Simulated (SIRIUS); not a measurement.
CaCl2: equation of state with LDA

The system is CaCl2.

```
Ca Cl
1.0
     6.40524    0.00000    0.00000
     0.00000    6.40524    0.00000
     0.00000    0.00000    4.18433
Ca Cl
2 4
Direct
  0.00000 0.00000 0.00000
  0.50000 0.50000 0.50000
  0.19680 0.80320 0.50000
  0.30320 0.30320 0.00000
  0.80320 0.19680 0.50000
  0.69680 0.69680 0.00000
```

The cell comes from a database or a generator and needn't be the stable form of this composition.

- Program: SIRIUS 7.12.0
- Task: equation of state
- Functional: LDA
- Potentials or basis: all-electron FP-LAPW
- Cutoff: 158 eV
- Basis: apw+lo standard
- k mesh: 4 × 4 × 7
- Occupations: fermi-dirac, width 0.05 eV
- Spin: no spin polarisation
- Muffin tin radii: Ca 2.4, Cl 2.29 bohr
- Basis cutoff (gk_cutoff): 3.41 1/bohr
- Cutoff of density and potential (pw_cutoff): 20 1/bohr
- lmax of the basis: 10
- lmax of density and potential: 8
- Valence relativity: iora
- Core states: Ca 1s2s2p, Cl 1s2s
- Local orbitals (radial functions): Ca 12, Cl 11
- Smallest sphere radius times basis cutoff: 7.81

* Equilibrium volume: 26.33 Å³/atom (rough: see the caveat)
* Bulk modulus at fixed shape and positions: 41 GPa (rough)

Energy against volume, from the lowest point:
| volume (Å³/atom) | energy (meV/atom) |
| --- | --- |
| 26.895 | 0.00 |
| 27.467 | 4.39 |
| 28.040 | 11.12 |
| 28.612 | 20.24 |
| 29.184 | 31.45 |
| 29.756 | 44.44 |
| 30.328 | 59.02 |

All runs of the series together: 20 min on 2 threads of Arm Neoverse V2, with other jobs on the host.

Caveat: the minimum lies near or beyond the end of the volumes run; the cell was scaled at fixed shape and fractional positions, which overstates the stiffness of a crystal with free parameters, most of all of layers and chains.
